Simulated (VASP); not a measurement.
A run of VASP 6.6.1 is set up as follows.

The input INCAR:

```
PREC = Accurate ; ENCUT = 600
EDIFF = 1E-7 ; ISMEAR = 0
SIGMA = 0.03 ; LREAL = False
LASPH = True ; NELM = 80
ALGO = Normal ; ISIF = 3
LWAVE = False ; LCHARG = False
IBRION = 2 ; NSW = 90
EDIFFG = -0.005 ; KPAR = 2
```

Contents of KPOINTS:

```
regular mesh
0
Gamma
  9 9 3
```

File POSCAR:

```
HgS                                     
1.0
    4.0388366277      0.0000000000      0.0000000000
   -2.0194183138      3.4977351213      0.0000000000
   -0.0000000000     -0.0000000000      9.2928123938
  Hg              S             
     3     3
Direct
     0.6783245779288699    0.0000000000000000    0.6666666667000030
     0.9999999999999993    0.6783245779288681    0.3333333332999970
     0.3216754220711309    0.3216754220711317    1.0000000000000000
     0.5229866078176207    1.0000000000000000    0.1666666667000030
     0.0000000000000010    0.5229866078176227    0.8333333332999970
     0.4770133921823783    0.4770133921823773    0.5000000000000000
```

Potentials or basis: VASP PAW LDA potentials, release 64 (Hg, S).

Run with:

```console
$ cat potpaw_LDA.64/Hg/POTCAR potpaw_LDA.64/S/POTCAR > POTCAR
$ mpirun -np 2 vasp_std > vasp.out
```

(1) Estimate the band gap on the k mesh.

Results:

(1) 0.89 eV, indirect (least direct gap 0.94 eV).

Caveat: spin-orbit coupling is left out, which moves the levels of the heavy elements; an odd mesh through Γ misses points on the zone boundary, where band edges often lie.

Timing: the LDA cell relaxation behind this (6 atoms in its input) needed 1.8 min of wall time on 2 MPI ranks of Intel Xeon 6975P-C (Granite Rapids). The host was shared, so the time is rough.
